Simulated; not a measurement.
**AlCu3 (Fm-3m), random displacements**

Computed with DFT PBEsol, scalar-relativistic, plane waves, PAW. Cutoff 420 eV, Γ-centred 14×14×14 k-points, Gaussian smearing of 0.15 eV. No spin polarisation. Energies are free energies at this smearing, counted from the undisturbed cell; pressure is positive in compression.

Zero of the scan (relaxed at this level; it needn't be the usual structure):

```
Al Cu
1.0
     0.00000    2.88347    2.88347
     2.88347    0.00000    2.88347
     2.88347    2.88347    0.00000
Al Cu
1 3
Direct
  0.00000 0.00000 0.00000
  0.50000 0.50000 0.50000
  0.25000 0.25000 0.25000
  0.75000 0.75000 0.75000
```

The atoms are displaced (Å, in the unstrained cell):

| atom | ux | uy | uz |
| --- | --- | --- | --- |
| Al1 | -0.021 | 0.075 | 0.012 |
| Cu2 | 0.023 | -0.042 | 0.010 |
| Cu3 | -0.073 | -0.007 | 0.076 |
| Cu4 | 0.072 | -0.026 | -0.098 |

The cell is not strained.

Question: What are the energy change, the stress and the forces?

Answer: ΔE = 32.1 meV/atom; stress (xx, yy, zz, yz, xz, xy; compression positive) (1.76, 1.66, 1.75, 0.26, -0.95, -0.32) GPa.
```
atom Fx (eV/Å) Fy Fz
 Al1       0.37  -0.79  -0.33
 Cu2      -0.11   0.21  -0.16
 Cu3       0.37   0.22  -0.33
 Cu4      -0.63   0.36   0.82
```

Cost: 1 run of about 1.5 core-minutes, on Intel Xeon 6975P-C (Granite Rapids) (shared hosts).